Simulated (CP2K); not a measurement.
An input for CP2K 2026.2 (HfTc):

hftc_scf.inp

```
&GLOBAL
  PROJECT hftc_scf
  RUN_TYPE ENERGY_FORCE
  PRINT_LEVEL LOW
&END GLOBAL
&FORCE_EVAL
  METHOD QS
  STRESS_TENSOR ANALYTICAL
  &DFT
    BASIS_SET_FILE_NAME BASIS_MOLOPT_UZH
    POTENTIAL_FILE_NAME GTH_POTENTIALS
    &MGRID
      CUTOFF 450
      REL_CUTOFF 60
      NGRIDS 5
    &END MGRID
    &QS
      METHOD GPW
      EPS_DEFAULT 1.0E-9
    
    &KPOINTS
      SCHEME MONKHORST-PACK 8 8 8
      GAMMA_CENTERED T
      SYMMETRY T
      SYMMETRY_BACKEND SPGLIB
    &END KPOINTS
    &SCF
      SCF_GUESS ATOMIC
      EPS_SCF 1.0E-6
      MAX_SCF 80
      ADDED_MOS 16
      CHOLESKY OFF
      EPS_EIGVAL 1.0E-7
      &DIAGONALIZATION ON
        ALGORITHM STANDARD
      &END DIAGONALIZATION
      &MIXING ON
        METHOD BROYDEN_MIXING
        ALPHA 0.4
        BETA 1.5
        NBUFFER 8
      &END MIXING
      &SMEAR ON
        METHOD FERMI_DIRAC
        ELECTRONIC_TEMPERATURE [K] 300.557
      &END SMEAR
    &END SCF
    &XC
      &XC_FUNCTIONAL
        &GGA_X_B88
        &END GGA_X_B88
        &GGA_C_LYP
        &END GGA_C_LYP
      &END XC_FUNCTIONAL
    &END XC
    &PRINT
      &KPOINTS ON
      &END KPOINTS
      &MULLIKEN ON
      &END MULLIKEN
      &MO ON
        ENERGIES T
        OCCUPATION_NUMBERS T
        &EACH
          QS_SCF 0
        &END EACH
        ADD_LAST NUMERIC
      &END MO
      &LOWDIN ON
      &END LOWDIN
      &HIRSHFELD ON
        SHAPE_FUNCTION DENSITY
      &END HIRSHFELD
    &END PRINT
  &END DFT
  &SUBSYS
    &CELL
      ABC 3.2700000000 3.2700000000 3.2700000000
      ALPHA_BETA_GAMMA 90.0000000000 90.0000000000 90.0000000000
      PERIODIC XYZ
    &END CELL
    &COORD
      SCALED
      Hf  0.0000000000 0.0000000000 0.0000000000
      Tc  0.5000000000 0.5000000000 0.5000000000
    &END COORD
    &KIND Hf
      BASIS_SET TZVP-MOLOPT-PBE-GTH-q12
      POTENTIAL GTH-PBE-q12
    &END KIND
    &KIND Tc
      BASIS_SET TZVP-MOLOPT-PBE-GTH-q15
      POTENTIAL GTH-PBE-q15
    &END KIND
    &PRINT
      &ATOMIC_COORDINATES ON
      &END ATOMIC_COORDINATES
      &CELL ON
      &END CELL
    &END PRINT
  &END SUBSYS
  &PRINT
    &FORCES ON
    &END FORCES
    &STRESS_TENSOR ON
    &END STRESS_TENSOR
  &END PRINT
&END FORCE_EVAL
```

Potentials or basis: GTH_POTENTIALS Hf GTH-PBE-q12, Tc GTH-PBE-q15; TZVP-MOLOPT-PBE-GTH basis.

The run is started by

```console
$ OMP_NUM_THREADS=1 cp2k.psmp -i hftc_scf.inp -o hftc_scf.out
```

Q: What does the program do with it?

A: The run stopped without a result. It printed:

hftc_scf.out:

```text
Possible matches for unknown subsection

 KPOINTS

   keyword EPSFIT in section %__ROOT__%FORCE_EVAL%DFT%QS score:  105
   keyword EPSISO in section %__ROOT__%FORCE_EVAL%DFT%QS score:  105
   keyword STO_NG in section %__ROOT__%FORCE_EVAL%DFT%QS score:  105
   enum PS in section %__ROOT__%FORCE_EVAL%DFT%QS for keyword EXTRAPOLATION score:  105
   enum PS in section %__ROOT__%FORCE_EVAL%DFT%QS for keyword INTERPOLATION score:  105

 *******************************************************************************
 *   ___                                                                       *
 *  /   \                                                                      *
 * [ABORT]                                                                     *
 *  \___/                unknown subsection KPOINTS of section QS              *
 *    |                                                                        *
 *  O/|                                                                        *
 * /| |                                                                        *
 * / \                                               input/input_parsing.F:192 *
 *******************************************************************************
```

The BLYP single point behind this (2 atoms in its input) lasted 0.24 s of wall time on one thread of Arm Neoverse V2. The host was shared, so the time is rough.
